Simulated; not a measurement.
Write the native input for the program that does the following.

```
Task                  : relaxation of cell and atoms
Functional            : r2SCAN
Potentials or basis   : built-in PAW
Cutoff                : 500 eV (not typed: the program's choice for these potentials)
k mesh                : 10 × 10 × 10
Occupations           : fermi-dirac, width 0.05 eV
Spin                  : collinear spin, ferromagnetic start
Starting moments      : [1.0, 1.0, 0.0, 0.0, 0.0] μB
Target pressure       : 10 GPa
Target pressure (GPa) : 10
```

KNi2S2:

```
Ni K S
1.0
    -1.89550    1.89550    6.41450
     1.89550   -1.89550    6.41450
     1.89550    1.89550   -6.41450
Ni K S
2 1 2
Direct
  0.25000 0.75000 0.50000
  0.75000 0.25000 0.50000
  0.00000 0.00000 0.00000
  0.64000 0.64000 0.00000
  0.36000 0.36000 0.00000
```

These files were run (other wordings do the same):

input.yaml

```yaml
crystal:
  lattice:
    - [-1.8955, 1.8955, 6.4145]
    - [1.8955, -1.8955, 6.4145]
    - [1.8955, 1.8955, -6.4145]
  atoms:
    - { symbol: Ni, position: [0.25, 0.75, 0.5], spin: 1.0 }
    - { symbol: Ni, position: [0.75, 0.25, 0.5], spin: 1.0 }
    - { symbol: K, position: [0.0, 0.0, 0.0] }
    - { symbol: S, position: [0.64, 0.64, 0.0] }
    - { symbol: S, position: [0.36, 0.36, 0.0] }
hamiltonian:
  xc: r2scan
  pseudopotentials: { kind: paw }
magnetization:
  spin_polarized: true
kpoints:
  mp_grid: { grid: [10, 10, 10] }
scf:
  occupations: { method: fermi_dirac, width: 0.05 }
output:
  forces: true
  stress: true
  eigenvalues: true
relax:
  f_tol: 0.01
  max_steps: 40
  cell: { stress_tol: 0.05, p_target: 10.0 }
```

Potentials or basis: built-in PAW.

Launch:

```sh
$ dft run input.yaml --threads 2 --pin off --max-ram 5632MiB --backend cpu --events-out ev --progress --plain --runs-dir out
```

It gave:

| Quantity | Value |
| --- | --- |
| Relaxed volume | 15.66 Å³/atom |
| Relaxed cell | a = 6.622 Å, b = 6.622 Å, c = 6.622 Å, α = 148.67°, β = 148.67°, γ = 44.90° |
| Space group after relaxing (to 0.05 Å) | I4/mmm (No. 139) |
| Energy change on relaxing (the enthalpy is what falls) | +25.7 meV/atom |
| Ionic steps | 8 |
| Pressure after relaxing | 10.0 GPa |
| Band gap on the k mesh | none (metal or under the smearing width) |
| Net moment | 2.41 μB per cell |
| Absolute moment | 2.59 μB per cell |
| Site moments | Ni +0.94; K +0.02; S +0.19 μB |

Caveat: the magnetic or orbital state may not be the lowest; the volume moved by over 15 %; the plane-wave basis is chosen anew once the cell has moved, so the energies of steps on either side of that aren't comparable; the PAW data sets come from PBE, with cores solved anew for the run's functional, which leaves a small shift of forces and pressure.

Wall time 7.1 min on 2 threads of Intel(R) Xeon(R) Platinum 8488C (Sapphire Rapids), on a shared host, peak memory 1.1 GiB.
